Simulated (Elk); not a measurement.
# NaCl under changes of volume

One of the cells (21.478 Å³/atom); the others are scaled copies at fixed shape and fractional positions:

```
Cl Na
1.0
     3.50219    0.00000    0.00000
     0.00000    3.50219    0.00000
     0.00000    0.00000    3.50219
Cl Na
1 1
Cartesian
  1.7511 1.7511 1.7511
  0.0000 0.0000 0.0000
```

Measurements of this composition are mostly on another form, of space group No. 225.

| Item | Value |
| --- | --- |
| Program | Elk 11.2.3 (patched build) |
| Functional | LDA |
| Potentials or basis | APW+lo converged |
| rgkmax | 10 |
| k mesh | 8 × 8 × 8 |
| Occupations | fermi-dirac, width 0.05 eV |
| Spin | no spin polarisation |

```tsv
volume (Å³/atom)	energy over the lowest point (meV/atom)	gap on the mesh (eV)
20.189	0.00	3.81
20.619	?	?
21.048	11.78	3.67
21.478	19.51	3.60
21.907	28.27	3.54
22.337	37.94	3.48
22.766	48.39	3.43
```

**Question.** What does the run at 20.619 Å³/atom give?

**Answer.** Energy over the lowest point 5.22 meV/atom; gap on the mesh 3.73 eV.

Worked out: A Birch-Murnaghan fit of order 3 (a polynomial in V^(-2/3)) to the other rows has no minimum within the range. It gives 5.23 meV/atom at 20.619 Å³/atom, against the run's 5.22. A straight line through the other rows of the gap, of slope -3.19 eV per unit of ln V, gives 3.74 eV, against the run's 3.73.

Energies are extrapolated to zero smearing.

A mesh can miss the band edges.

Time and hardware: 7 timed runs behind this (LDA equation of state; inputs of 2 atoms) needed 37 to 46 s of wall time each (median 43 s), on 2 threads of Arm Neoverse V2. Launch command: `OMP_NUM_THREADS=2 elk`. The hosts were shared, so the times are rough.
